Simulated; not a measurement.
## TiCl₃ (P-31m)

Computed with an electronic-structure code, DFT PBE+D3(BJ), scalar-relativistic, plane waves, PAW.

Settings: cutoff 420 eV, Γ-centred mesh 6×6×6 on the computed 8-atom cell, Gaussian smearing of 0.10 eV; collinear spin from starting moments 0.83 0.83 0 0 0 0 0 0 μB.

The structure is relaxed at this level of theory with its symmetry kept. Whether it is the stable form of this composition wasn't checked.

```cif
data_structure
_symmetry_space_group_name_H-M 'P-31m'
_symmetry_Int_Tables_number 162
_cell_length_a 5.9520
_cell_length_b 5.9520
_cell_length_c 5.8872
_cell_angle_alpha 90.000
_cell_angle_beta 90.000
_cell_angle_gamma 120.000
_cell_volume 180.62
loop_
_atom_site_label
_atom_site_type_symbol
_atom_site_symmetry_multiplicity
_atom_site_Wyckoff_symbol
_atom_site_fract_x
_atom_site_fract_y
_atom_site_fract_z
_atom_site_occupancy
Ti1 Ti 2 c 0.66667 0.33333 0.00000 1
Cl1 Cl 6 k 0.65847 0.65847 0.76152 1
```

(1) Density of states at the Fermi level?

(2) Löwdin character within 0.5 eV of the Fermi level?

(3) Bader charges (e)?

(4) Total moment?

(5) Site moments (μB; atoms counted from 1 over the whole cell)?

Only this magnetic start was tried.

Results:

(1) 5.41 states/eV per cell.

(2) Ti 3d 85 %, Cl 3p 13 %.

(3) Ti (2 in the cell) 1.79, Cl (6 in the cell) -0.60.

(4) 2.00 μB per cell.

(5) Ti (atom 1) 0.76, Ti (atom 2) 0.76.

Cost: 9 runs of about 38 core-minutes in all, on Intel Xeon Processor @ 2.70GHz (shared hosts).